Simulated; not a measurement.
The calculation used DFT PBE, scalar-relativistic, plane waves, PAW. All cells share a 420 eV cutoff and Γ-centred k meshes spaced at most about 0.3 Å⁻¹ (2π included). No spin polarisation in the final relaxations.

Temperature and zero-point effects are left out.

Two forms of ZnCdSe2 were relaxed alike.

A.

Space group R3m:H (No. 160). a = 4.209 Å, b = 4.209 Å, c = 20.777 Å, α = 90.00°, β = 90.00°, γ = 120.00°
| atom | site | symmetry | x | y | z |
| --- | --- | --- | --- | --- | --- |
| Zn | 3a | 3m | 0.3333 | 0.6667 | 0.1663 |
| Cd | 3a | 3m | 0.0000 | 0.0000 | 0.0016 |
| Se | 3a | 3m | 0.0000 | 0.0000 | 0.1301 |
| Se | 3a | 3m | 0.3333 | 0.6667 | 0.2853 |

B.

Space group P-4m2 (No. 115). a = 4.196 Å, b = 4.196 Å, c = 6.020 Å, α = 90.00°, β = 90.00°, γ = 90.00°
| atom | site | symmetry | x | y | z |
| --- | --- | --- | --- | --- | --- |
| Zn | 1c | -4m2 | 0.5000 | 0.5000 | 0.5000 |
| Cd | 1a | -4m2 | 0.0000 | 0.0000 | 0.0000 |
| Se | 2g | 2mm. | 0.0000 | 0.5000 | 0.7270 |

**Question.** Which arrangement of the elements on these sites is preferred, and by what margin?

**Answer.** B is lower, by 12 meV/atom. The two share one framework of sites and differ in which element sits where. A has Zn and Cd ordered on zinc blende sites, space group R3m (No. 160), 26.6 Å³/atom and a gap of 0.61 eV on its mesh; B has Zn and Cd ordered on zinc blende sites, space group P-4m2 (No. 115), 26.5 Å³/atom and a gap of 0.70 eV. Counting Se atoms around Cd and Zn (those within 1.25 times the shortest such distance or 1.15 times the sum of covalent radii), A and B both have Zn 4, Cd 4. In A, Zn has 4 Se at 2.47–2.54 Å; Cd is surrounded by 4 Se at 2.64–2.67 Å; around Se on its first site lie 3 Zn at 2.54 Å and 1 Cd at 2.67 Å; 1 more site not described. In B, Zn has 4 Se at 2.50 Å; Cd is surrounded by 4 Se at 2.67 Å; around Se lie 2 Zn at 2.50 Å and 2 Cd at 2.67 Å. Origin: A is a Materials Project cell, relaxed; B is a Materials Project cell, relaxed.

Kohn–Sham gaps at this level usually fall short of measured ones.

Cost: of two of the runs behind this (PBE cell relaxation; inputs of 4 atoms), the shorter needed 49 s of wall time and the longer 2.2 min, on one thread of Intel Xeon at 2.7 GHz. Launch command: `dft run input.yaml --threads 1 --pin off --max-ram 2560MiB --backend cpu --events-out ev --progress --plain --runs-dir out`. The hosts were shared, so the times are rough. The program was a development build.
